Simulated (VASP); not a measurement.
Crystal: CrGe.

```
Ge Cr
1.0
     4.76754    0.00000    0.00000
     0.00000    4.76754    0.00000
     0.00000    0.00000    4.76754
Ge Cr
4 4
Direct
  0.15513 0.34487 0.65512
  0.34487 0.65512 0.15513
  0.65512 0.15513 0.34487
  0.84488 0.84488 0.84488
  0.86287 0.63713 0.36287
  0.63713 0.36287 0.86287
  0.36287 0.86287 0.63713
  0.13713 0.13713 0.13713
```

The cell comes from a database or a generator and needn't be the stable form of this composition.

```yaml
Program: VASP 6.6.1
Task: single point
Functional: PBE
Potentials_or_basis: VASP PAW PBE potentials, release 64 (Ge_d, Cr_pv)
Cutoff: 520 eV
k_mesh: 6 × 6 × 6
Occupations: fermi-dirac, width 0.05 eV
Spin: collinear spin, ferromagnetic start
Starting_moments: "[0.0, 0.0, 0.0, 0.0, 3.0, 3.0, 3.0, 3.0] μB"
```

On this cell: pressure 0.1 GPa; largest force 0.013 eV/Å; net moment 3.65 μB per cell; site moments Ge -0.05; Cr +0.95 μB; band gap on the k mesh none (metal or under the smearing width).

The same run follows on a disturbed copy (atoms moved at random, drawn with an rms of 0.05 Å):

```xyz
8
Lattice="4.7675 0.0000 0.0000 0.0000 4.7675 0.0000 0.0000 0.0000 4.7675" Properties=species:S:1:pos:R:3 pbc="T T T"
Ge    0.7542    1.6109    3.0960
Ge    1.5844    3.1325    0.7266
Ge    3.1052    0.7358    1.6527
Ge    4.0078    4.0139    4.0146
Cr    4.1044    3.0135    1.7252
Cr    3.0912    1.7391    4.1506
Cr    1.7598    4.1311    3.0368
Cr    0.6277    0.6600    0.6414
```

Q: What changes?

A: The energy (extrapolated to zero smearing) moves by +7.9 meV/atom; pressure 0.6 GPa; largest force 0.660 eV/Å; net moment 3.63 μB per cell; site moments Ge -0.05; Cr +0.98, +0.99, +0.94, +0.88 μB; band gap on the k mesh none (metal or under the smearing width).

Forces on the atoms (eV/Å):
```
Ge   0.082  0.301  0.186
Ge   0.499 -0.138 -0.097
Ge   0.128 -0.004 -0.097
Ge   0.353  0.246  0.181
Cr  -0.120  0.168  0.037
Cr  -0.563 -0.132 -0.212
Cr  -0.494 -0.436  0.045
Cr   0.115 -0.006 -0.044
```

Stress tensor (GPa, compression positive):
```
 0.55  0.48 -0.54
 0.48  1.10 -0.83
-0.54 -0.83  0.12
```

Of two timed runs behind this (PBE single point; inputs of 8 atoms), the shorter took 7.6 min of wall time and the longer 54 min, on one MPI rank of AMD EPYC 7R43 (Zen 3). Launch command: `mpirun -np 1 vasp_std > vasp.out`. The hosts were shared with other jobs.
